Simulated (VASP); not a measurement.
Crystal: In2Au.

```
CELL_PARAMETERS angstrom
0.00000 3.25100 3.25100
3.25100 0.00000 3.25100
3.25100 3.25100 0.00000
ATOMIC_POSITIONS crystal
In 0.25000 0.25000 0.25000
In 0.75000 0.75000 0.75000
Au 0.00000 0.00000 0.00000
```

| Property | Result |
| --- | --- |
| Program | VASP 6.6.1 |
| Task | relaxation of cell and atoms |
| Functional | PBE |
| Potentials or basis | VASP PAW PBE potentials, release 64 (In_d, Au) |
| Cutoff | 600 eV |
| k mesh | 12 × 12 × 12 |
| Occupations | gaussian, width 0.1 eV |
| Spin | no spin polarisation |

At the start: pressure 5.7 GPa; volume 22.91 Å³/atom.

Task: How do energy, volume and symmetry change on relaxing?

Result: Over 3 steps the energy falls by 34.3 meV/atom and the volume is 24.99 Å³/atom (+9.1 %); space group Fm-3m (No. 225, to 0.05 Å).

Step by step:
```tsv
step	energy change (eV)	largest force (eV/Å)	pressure (GPa)	volume (Å³)
1	0.0000	0.0000	5.70	68.72
2	-0.0933	0.0000	-1.39	77.14
3	-0.1030	0.0000	-0.02	74.98
```

Final structure:
```
CELL_PARAMETERS angstrom
0.00000 3.34691 3.34691
3.34691 0.00000 3.34691
3.34691 3.34691 0.00000
ATOMIC_POSITIONS crystal
In 0.25000 0.25000 0.25000
In 0.75000 0.75000 0.75000
Au 0.00000 0.00000 0.00000
```

Timing: the PBE cell relaxation behind this (3 atoms in its input) needed 4.4 min of wall time on one MPI rank of Intel Xeon 6975P-C (Granite Rapids). Command: `mpirun -np 1 vasp_std > vasp.out`. The host was shared, so the time is rough.
